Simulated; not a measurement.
# TaF3: the effect of functional

TaF3:

```
Ta F
1.0
     3.90120    0.00000    0.00000
     0.00000    3.90120    0.00000
     0.00000    0.00000    3.90120
Ta F
1 3
Direct
  0.00000 0.00000 0.00000
  0.00000 0.00000 0.50000
  0.00000 0.50000 0.00000
  0.50000 0.00000 0.00000
```

Alike in all runs:

```yaml
Program: an electronic-structure code
Task: band structure
Potentials_or_basis: all-electron LAPW, scalar-relativistic
Cutoff: 467 eV (chosen from the basis error)
Basis_error_allowed: 0.002 eV/atom
k_mesh: 7 × 7 × 7
Occupations: fermi-dirac, width 0.05 eV
Spin: no spin polarisation
```

```csv
functional,pressure (GPa)
PBEsol,20.5
LDA,?
r2SCAN,22.3
PBE,25.7
```

Q: What does the run with functional LDA give?

A: Pressure 15.6 GPa.

Run times: 4 timed runs behind this (inputs of 4 atoms) took 21 to 26 s of wall time each, on 2 threads of Arm Neoverse V2. The hosts were shared with other jobs. The program was a development build.
